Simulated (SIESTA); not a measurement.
A run of SIESTA 5.4.2 is set up as follows.

The input ZrS.fdf:

```
SystemName                      ZrS
SystemLabel                     ZrS
NumberOfSpecies                 2
NumberOfAtoms                   2
%block ChemicalSpeciesLabel
  1  40 Zr
  2  16 S
%endblock ChemicalSpeciesLabel

UseStructFile                   true

%block kgrid.MonkhorstPack
    9   0   0  0.0
    0   9   0  0.0
    0   0   9  0.0
%endblock kgrid.MonkhorstPack
XC.Functional                   GGA
XC.Authors                      PBE
PAO.BasisSize                   DZP
PAO.EnergyShift                 0.002 Ry
Mesh.Cutoff                     800 Ry
OccupationFunction              FD
ElectronicTemperature           0.05 eV
MaxSCFIterations                120
SCF.MustConverge                false
SCF.Mixer.Method                Pulay
SCF.Mixer.Weight                0.25
SCF.Mixer.History               8
SCF.DM.Tolerance                5.0e-05
SCF.H.Tolerance                 1.0e-03 eV
WriteForces                     true
Charge.Mulliken                 end
```

The input ZrS.STRUCT_IN:

```
   0.0000000000     2.6250000000     2.6250000000
   2.6250000000     0.0000000000     2.6250000000
   2.6250000000     2.6250000000     0.0000000000
2
1  40    0.0000000000     0.0000000000     0.0000000000
2  16    0.5000000000     0.5000000000     0.5000000000
```

Potentials or basis: PseudoDojo 0.4 standard (PBE files), DZP (energy shift 0.002 Ry).

The run is started by

```sh
$ siesta ZrS.fdf > ZrS.out 2>&1
```

Predict the pressure.

0.7 GPa.

What does it give for the band gap on the k mesh?

None (metal or under the smearing width).

Caveat: semicore shells carry a single zeta, which can move pressures by several GPa and volumes by a few percent; the basis of atomic orbitals isn't converged, which shifts pressures, moduli and gaps.

Time and hardware: the PBE single point behind this (2 atoms in its input) took 45 s of wall time on one thread of Arm Neoverse V2. The host was shared, so the time is rough.
